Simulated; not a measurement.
**ZnSiAs2: a relaxation**

Aim: relax the cell and atoms of ZnSiAs2.

Method: DFT PBE, scalar-relativistic, plane waves, PAW.

**What was measured.**

A printed reference work, data compilation, original work of 1975 reports, for a bulk crystal of ZnSiAs2 at 300 K: lattice constant a 5.606 ± 0.005 Å; lattice constant c 10.886 ± 0.005 Å.

How close the calculation comes is told below.

## 1. Starting point

Symmetry: I-42d, No. 122, tetragonal system. The conventional cell has a = 5.607 Å, b = 5.607 Å, c = 10.939 Å, α = 90.00°, β = 90.00°, γ = 90.00°. Zn (site symmetry -4) is surrounded by 4 As at 2.45 Å. Around Si (site symmetry -4) lie 4 As at 2.37 Å. As (site symmetry 2) is surrounded by 2 Si at 2.37 Å and 2 Zn at 2.45 Å.

As a file:

```
CELL_PARAMETERS angstrom
-2.80348 2.80348 5.46934
2.80348 -2.80348 5.46934
2.80348 2.80348 -5.46934
ATOMIC_POSITIONS crystal
Zn 0.00000 0.00000 0.00000
Zn 0.75000 0.25000 0.50000
Si 0.50000 0.50000 0.00000
Si 0.25000 0.75000 0.50000
As 0.87500 0.86221 0.48721
As 0.13779 0.62500 0.01279
As 0.61221 0.12500 0.98721
As 0.37500 0.38779 0.51279
```

Source of the structure: the Materials Project (structure only).

## 2. Quick check of gap, pressure and forces

The input, input.yaml:

```yaml
crystal:
  lattice:
    - [-2.8034814401, 2.8034814401, 5.4693400406]
    - [2.8034814401, -2.8034814401, 5.4693400406]
    - [2.8034814401, 2.8034814401, -5.4693400406]
  atoms:
    - { symbol: Zn, position: [0.0, 0.0, 0.0] }
    - { symbol: Zn, position: [0.75, 0.25, 0.5] }
    - { symbol: Si, position: [0.5, 0.5, 0.0] }
    - { symbol: Si, position: [0.25, 0.75, 0.5] }
    - { symbol: As, position: [0.875, 0.86220828, 0.48720828] }
    - { symbol: As, position: [0.13779172, 0.625, 0.01279172] }
    - { symbol: As, position: [0.61220828, 0.125, 0.98720828] }
    - { symbol: As, position: [0.375, 0.38779172, 0.51279172] }
basis:
  ecutwfc: 420
kpoints:
  mp_grid: { grid: [4, 4, 4] }
hamiltonian:
  xc: pbe
scf:
  occupations: { method: gaussian, width: 0.1 }
output:
  forces: true
  stress: true
  eigenvalues: true
```

On the command line:

```sh
$ dft run input.yaml --threads 4 --pin off --max-ram 9216MiB --backend cpu --events-out ev --progress --plain --runs-dir out
```

The log of the run:

```text
Warning: RAYON_NUM_THREADS=4 ignored (pool sized by the plan → 4); use --threads N
Engine: dft, aarch64-unknown-linux-gnu
Pseudopotentials: kind: paw
Pseudopotential: Zn, paw, valence charge 12, recommended cutoff 420 eV (normal), Zn.paw
Pseudopotential: Si, paw, valence charge 4, recommended cutoff 420 eV (normal), Si.paw
Pseudopotential: As, paw, valence charge 15, recommended cutoff 420 eV (normal), As.paw
Functional definition: PBE
  parameter kappa = 0.804
  parameter beta = 0.06672455060314922
  exchange = pbe_x(kappa = kappa, mu = beta*pi^2/3)
  correlation = pbe_c(beta = beta)
Crystal: 8 atoms, lattice volume = 171.945 Å³
Basis set: ecut = 420 eV, 3387 PW (Γ), exchange–correlation on 96×96×96 points (8 copies of the dense FFT grid, shifted against one another)
Bands: 56, of which v1, the nominal top of the filled ones, is band 46 counted from 1 (45 counted from 0)
Symmetry: 8 space group operations
Space group: I-42d (ITA 122), of the structure as read, at distance tolerance 5.6e-5 Å
k-points: 13 of 64 (time reversal used)
Non-local potential: Zn, projectors of the file, l = 0: 2, l = 1: 2, l = 2: 3, l = 3: 1
Non-local potential: Si, projectors of the file, l = 0: 2, l = 1: 2, l = 2: 2
Non-local potential: As, projectors of the file, l = 0: 2, l = 1: 2, l = 2: 3, l = 3: 1
PAW form: soft (Blöchl's): semilocal exchange-correlation on the pseudo side does not see the compensation charge
PAW one-centre angular grid: Zn, 590 points (default); XC on 64 Gauss nodes
PAW one-centre angular grid: Si, 110 points (default); XC on 64 Gauss nodes
PAW one-centre angular grid: As, 590 points (default); XC on 64 Gauss nodes
Initial density: superposition of atomic densities (neutral atoms: chi_scale 0, normalization atom), corrected by the library's trained network
Initial wavefunctions: pseudopotential atomic-orbital guess
Functional: x = pbe(κ = 0.804, μ = 0.2195149727645171), c = pbe(β = 0.06672455060314922)
SCF iter   1: F=—  HF=-27335.775578 eV  |F-HF|=—  |Δ(HF+E_count)|=         —  Δρ=1.02e-3  dr2=1.69e-3  ethr=1.77e-3  ⟨swp⟩=7.2  Hψ=2992  notcnv=0
preconditioner: auto → Resta (q_TF=auto, 2.458 Å⁻¹)  ε∞=5.5  [insulator: Δε(μ)=1.130 eV  Ē_g=9.592 eV  σ=0.100 eV  W_gap=1.00  n_scr=36 (ndim 8)  ℏωp=20.4 eV  f_vac=0.028  D(μ)=0.00/eV (n_scr^D=0)  ε∞_Penn≈5.5]
SCF iter   2: F=—  HF=-27335.774701 eV  |F-HF|=—  |Δ(HF+E_count)|=   8.77e-4  Δρ=5.56e-4  dr2=5.15e-4  ethr=1.84e-6  ⟨swp⟩=2.0  Hψ=1440  notcnv=0
SCF iter   3: F=—  HF=-27335.774768 eV  |F-HF|=—  |Δ(HF+E_count)|=   6.63e-5  Δρ=1.99e-4  dr2=6.09e-5  ethr=5.59e-7  ⟨swp⟩=2.0  Hψ=1280  notcnv=0
automatic band count: iteration 3 solves 55 bands in place of 56: the levels show a gap, and the empty bands left out lie too high to hold charge; the band table lists the bands solved (type scf.n_extra_bands for more)
SCF iter   4: F=—  HF=-27335.774713 eV  |F-HF|=—  |Δ(HF+E_count)|=   5.47e-5  Δρ=8.35e-5  dr2=1.56e-5  ethr=6.61e-8  ⟨swp⟩=2.5  Hψ=1250  notcnv=0
SCF iter   5: F=—  HF=-27335.774717 eV  |F-HF|=—  |Δ(HF+E_count)|=   3.72e-6  Δρ=4.29e-5  dr2=2.31e-6  ethr=1.69e-8  ⟨swp⟩=2.0  Hψ=1280  notcnv=0
SCF iter   6: F=—  HF=-27335.774718 eV  |F-HF|=—  |Δ(HF+E_count)|=   1.42e-6  Δρ=3.26e-5  dr2=1.52e-6  ethr=2.51e-9  ⟨swp⟩=2.0  Hψ=994  notcnv=0
SCF iter   7: F=—  HF=-27335.774718 eV  |F-HF|=—  |Δ(HF+E_count)|=   1.68e-7  Δρ=9.57e-6  dr2=1.71e-7  ethr=1.66e-9  ⟨swp⟩=2.0  Hψ=965  notcnv=0
SCF iter   8: F=-27335.774718 eV  HF=-27335.774718 eV  |F-HF|=2.32e-9  |Δ(HF+E_count)|=   1.06e-7  Δρ=2.13e-6  dr2=7.95e-9  ethr=1.09e-10  ⟨swp⟩=7.5  Hψ=2671  notcnv=0
SCF 1 converged in 8 iterations: F = -27335.774718 eV  dr2 = 7.95e-9
SCF converged after 8 iterations
Free energy (F): -27335.774718 eV
Harris-Foulkes:  -27335.774718 eV  (|F-HF|=2.32e-9)
Internal energy: -27335.774718 eV  (E = F + TS)
E sigma→0 (E₀):  -27335.774718 eV
Fermi energy:    8.512634 eV
--- Per-component energies (eV) ---
  E_band       = -987.622079
  E_kinetic    = 757.918942
  E_local      = -11745.598796  (includes V_loc(G=0)·N_el)
  E_nonlocal   = -1407.007346
  E_hartree    = 5894.575661
  E_xc         = -703.220343
  E_vxc        = -516.629829  (∫ρ·V_xc dr)
  E_paw        = -12018.957237  (= ΣΔE_a)
  E_vpaw       = 134.536928  (= ΣTr[D̂ρ^β])
  E_aug_tail   = -0.000708  (compensation charges beyond the density's cutoff)
  E_ewald      = -8113.484890
  E_smearing   = -0.000000  (= −TS)
  E_closure    = -0.000000  (closes the sum)
  Σ components = -27335.774718   (vs F -27335.774718, Δ=0.00e0)
--- Forces (eV/Å), atoms counted from 1 ---
  atom   1  Zn     0.00000000     0.00000000    -0.00000000
  atom   2  Zn     0.00000000     0.00000000    -0.00000000
  atom   3  Si     0.00000000     0.00000000     0.00000000
  atom   4  Si     0.00000000    -0.00000000     0.00000000
  atom   5  As     0.03347550     0.00000000     0.00000000
  atom   6  As     0.00000000    -0.03347550    -0.00000000
  atom   7  As    -0.00000000     0.03347550     0.00000000
  atom   8  As    -0.03347550    -0.00000000     0.00000000
  max |Σ_I F_I| component: 2.78e-17 eV/Å
--- Stress (GPa, compression-positive) ---
        2.328247      -0.000000       0.000000
       -0.000000       2.328247      -0.000000
        0.000000      -0.000000       2.206967
  P = ⅓ Tr σ = 2.2878 GPa (22.878 kbar)
--- Band table (eV; the first three rows and the last of 13) ---
  k-point 0: bands = ["-27.2780", "-27.2767", "-27.2762", "-27.2762", "-27.2753", "-27.2752", "-27.2744", "-27.2744", "-27.2203", "-27.2193", "-27.2191", "-27.2191", "-27.1971", "-27.1965", "-27.1953", "-27.1953", "-27.1834", "-27.1832", "-27.1832", "-27.1832", "-5.1971", "-2.7698", "-2.7698", "-2.7590", "-0.6051", "0.9936", "1.0321", "1.0321", "1.0712", "1.1519", "1.1578", "1.1728", "1.2639", "1.2639", "1.2678", "1.4820", "3.0876", "3.7540", "3.7540", "3.9981", "4.3807", "5.5468", "5.5468", "7.8150", "7.8150", "7.9461", "9.0795", "9.1066", "9.6751", "10.9105", "10.9105", "11.1614", "12.7069", "12.7069", "12.8562"]
  k-point 1: bands = ["-27.2776", "-27.2767", "-27.2763", "-27.2762", "-27.2752", "-27.2752", "-27.2746", "-27.2746", "-27.2200", "-27.2193", "-27.2193", "-27.2193", "-27.1966", "-27.1963", "-27.1956", "-27.1956", "-27.1835", "-27.1835", "-27.1831", "-27.1830", "-4.8165", "-3.2629", "-3.0674", "-2.8216", "-0.1339", "0.7950", "1.0080", "1.0291", "1.0937", "1.1090", "1.1254", "1.1721", "1.1965", "1.2573", "1.3110", "1.5516", "2.8157", "3.6027", "4.3482", "4.6902", "4.8532", "5.1624", "5.9171", "6.3262", "6.7255", "7.6144", "9.7456", "10.1813", "10.6381", "11.4189", "11.6195", "11.6932", "12.3550", "12.3644", "12.7071"]
  k-point 2: bands = ["-27.2770", "-27.2770", "-27.2763", "-27.2763", "-27.2752", "-27.2752", "-27.2747", "-27.2747", "-27.2196", "-27.2196", "-27.2193", "-27.2193", "-27.1962", "-27.1962", "-27.1959", "-27.1959", "-27.1836", "-27.1836", "-27.1830", "-27.1830", "-3.9766", "-3.9766", "-3.1779", "-3.1779", "0.5193", "0.5193", "1.0199", "1.0199", "1.1168", "1.1168", "1.1482", "1.1482", "1.1758", "1.1758", "1.2925", "1.2925", "2.8109", "2.8109", "4.2599", "4.2599", "6.0697", "6.0697", "6.8087", "6.8087", "7.3064", "7.3064", "9.1806", "9.1806", "10.6667", "10.6667", "11.6847", "11.6847", "12.1322", "12.1322", "13.8012"]
  k-point 12: bands = ["-27.2780", "-27.2780", "-27.2755", "-27.2755", "-27.2752", "-27.2752", "-27.2747", "-27.2747", "-27.2198", "-27.2198", "-27.2191", "-27.2191", "-27.1968", "-27.1968", "-27.1952", "-27.1952", "-27.1833", "-27.1833", "-27.1832", "-27.1832", "-4.3232", "-4.3232", "-2.7995", "-2.7995", "0.4637", "0.4637", "1.0523", "1.0523", "1.0703", "1.0703", "1.1532", "1.1532", "1.1964", "1.1964", "1.4317", "1.4317", "4.0313", "4.0313", "4.3965", "4.3965", "5.4878", "5.4878", "6.0119", "6.0119", "6.7527", "6.7527", "9.2727", "9.2727", "9.4477", "9.4477", "10.2949", "10.2949", "11.3951", "11.3951", "14.0715"]
```

Wall time 3 s (4 threads of Arm Neoverse V2, shared host); peak memory 0.57 GiB.

The probe gives pressure 2.3 GPa, largest force 0.03 eV/Å, gap on this mesh 1.13 eV. By this gap the next run takes a mesh of 8×8×8 and a smearing of 0.02 eV.

[end of part 1 of 2]
